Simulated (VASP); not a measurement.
PbAu2:

```
Pb Au
1.0
     0.00000    3.96350    3.96350
     3.96350    0.00000    3.96350
     3.96350    3.96350    0.00000
Pb Au
2 4
Direct
  0.75000 0.75000 0.75000
  0.50000 0.50000 0.50000
  0.12500 0.62500 0.12500
  0.12500 0.12500 0.62500
  0.62500 0.12500 0.12500
  0.12500 0.12500 0.12500
```

Program: VASP 6.6.1. Alike in all runs: task band structure; potentials or basis VASP PAW PBE potentials, release 64 (Pb_d, Au); cell as given; cutoff (eV) 520; smearing fermi-dirac 0.05 eV. Hardware: 1 thread of Intel(R) Xeon(R) Platinum 8259CL CPU @ 2.50GHz (Skylake/Cascade Lake), with other jobs on the host.

Q: Order these runs on this cell by their wall time, lowest first.
A. level PBEsol; spin SOC, no magnetisation; k mesh 5 × 5 × 5
B. level BLYP; spin off; k mesh 6 × 6 × 6
C. level PW91; spin off; k mesh 6 × 6 × 6

A: C (380 s), B (840 s), A (3100 s).

Runs at the PBE level aren't shown here.
